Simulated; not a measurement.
**N vacancy in AlN**

Computed with DFT PBE, scalar-relativistic, plane waves, PAW. Run with 420 eV cutoff, 4×4×4 k-mesh, Gaussian smearing of 0.01 eV, collinear spin in charge 0, +2 alone.

Host crystal, relaxed:

```xyz
2
Lattice="0.0000 2.2016 2.2016 2.2016 0.0000 2.2016 2.2016 2.2016 0.0000" Properties=species:S:1:pos:R:3 pbc="T T T"
Al    0.0000    0.0000    0.0000
N     3.3024    3.3024    3.3024
```

Supercell of 16 atoms, rows in host cell vectors: 0 -2 2; 0 0 2; -2 0 2. Atoms relax at the host's cell, keeping the symmetry that the supercell leaves at the site. The cell is small, so energies carry finite-size errors of tenths of an eV. The host's Kohn–Sham gap is 3.31 eV. Atoms are taken from and returned to the elements' standard states. Charged cells are corrected for image charges with the computed static dielectric tensor (mean 8.7) and aligned with the host's potential at far atoms (alignment terms reach 1.19 eV; the program doubts the alignment in some charges, where it is up to 1.19 eV). No band-filling term is added, and the Fermi level counts from the host's valence band top.

Starting moments were lost in some runs.

Defect: N vacancy set at (0.750, 0.750, 0.750) of the host cell. Before relaxation its nearest neighbours are 4 Al at 1.91 Å.

| charge | E_f at the valence band top (eV) | over the neutral state (eV) | moment (μB) | largest move (Å) | atoms near the site |
| --- | --- | --- | --- | --- | --- |
| +2 | 2.57 | -2.53 | 0.03 | 0.15 | 4 Al at 2.06 Å |
| +1 | 2.37 | -2.74 | 0.00 | 0.06 | 4 Al at 1.96 Å |
| 0 | 5.11 | 0.00 | 0.03 | 0.02 | 4 Al at 1.89 Å |

Among the charges computed the stable one is +1 at the valence band top, changing to 0 at 2.74 eV. In charge +2 the extra carrier would gain by moving to a band edge of the host, so it isn't bound in the gap. In charge +2, 0 the cell has partly filled bands: a level of the defect may be part filled, the carrier may sit in the host's bands, or levels may cross between the k points, so transitions that involve it are doubtful.

Cost: 6 of the runs behind this needed 1.9 to 16 s of wall time each (median 5.2 s), on 1 to 4 threads of Arm Neoverse V1 or Arm Neoverse V2 (where recorded). Among them: PBE single point (16 atoms), 3.3 s on 4 threads; PBE relaxation (3 runs, 15 atoms), 6.4 to 16 s each on 4 threads. Launch command of the longest: `dft run input.yaml --threads 4 --pin off --max-ram 8192MiB --backend cpu --events-out ev --progress --plain --runs-dir out`. This isn't a like-for-like benchmark. Some machines were shared, and the program was a development build.
